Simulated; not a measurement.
Theory: DFT PBE, scalar-relativistic, plane waves, PAW. All cells share a 420 eV cutoff and Γ-centred k meshes spaced about 0.3 Å⁻¹ or finer (0.25 for metals, 2π included). No spin polarisation.

A is a structure of YbSi₂Os₂ on record, a cell as deposited in COD. B is the lowest cell that a search over 29 trial structures found without seeing A, relaxed at this level.

A.

```cif
data_structure
_symmetry_space_group_name_H-M 'I4/mmm'
_symmetry_Int_Tables_number 139
_cell_length_a 4.1153
_cell_length_b 4.1153
_cell_length_c 9.6161
_cell_angle_alpha 90.000
_cell_angle_beta 90.000
_cell_angle_gamma 90.000
_cell_volume 162.86
loop_
_atom_site_label
_atom_site_type_symbol
_atom_site_symmetry_multiplicity
_atom_site_Wyckoff_symbol
_atom_site_fract_x
_atom_site_fract_y
_atom_site_fract_z
_atom_site_occupancy
Yb1 Yb 2 a 0.00000 0.00000 0.00000 1
Si1 Si 4 e 0.00000 0.00000 0.37500 1
Os1 Os 4 d 0.00000 0.50000 0.25000 1
```

B.

```cif
data_structure
_symmetry_space_group_name_H-M 'I4/mmm'
_symmetry_Int_Tables_number 139
_cell_length_a 4.1559
_cell_length_b 4.1559
_cell_length_c 9.7700
_cell_angle_alpha 90.000
_cell_angle_beta 90.000
_cell_angle_gamma 90.000
_cell_volume 168.74
loop_
_atom_site_label
_atom_site_type_symbol
_atom_site_symmetry_multiplicity
_atom_site_Wyckoff_symbol
_atom_site_fract_x
_atom_site_fract_y
_atom_site_fract_z
_atom_site_occupancy
Yb1 Yb 2 a 0.00000 0.00000 0.00000 1
Si1 Si 4 e 0.50000 0.50000 0.12750 1
Os1 Os 4 d 0.50000 0.00000 0.25000 1
```

Task: Did the search find A's structure, and how do the energies compare once A is relaxed?

Result: A relaxes into the same structure; its volume changes by 3.6 % to 16.87 Å³/atom. The entry's cell lengths or inner coordinates differ somewhat from later room-temperature determinations. The two are level, and the search found it.

These runs have no spin–orbit coupling, which can matter for Os. The 4f shell of Yb is treated without a Hubbard U.

Some types were kept out of the candidates beforehand, so the set may lack a known form.

Run times: 3 of the runs behind this (PBE cell relaxation; inputs of 5 atoms) took 32 to 39 s of wall time each, on one thread of Intel Xeon 6975P-C (Granite Rapids). Launch command: `dft run input.yaml --threads 1 --pin off --max-ram 2560MiB --backend cpu --events-out ev --progress --plain --runs-dir out`. The hosts were shared, so the times are rough. The program was a development build.
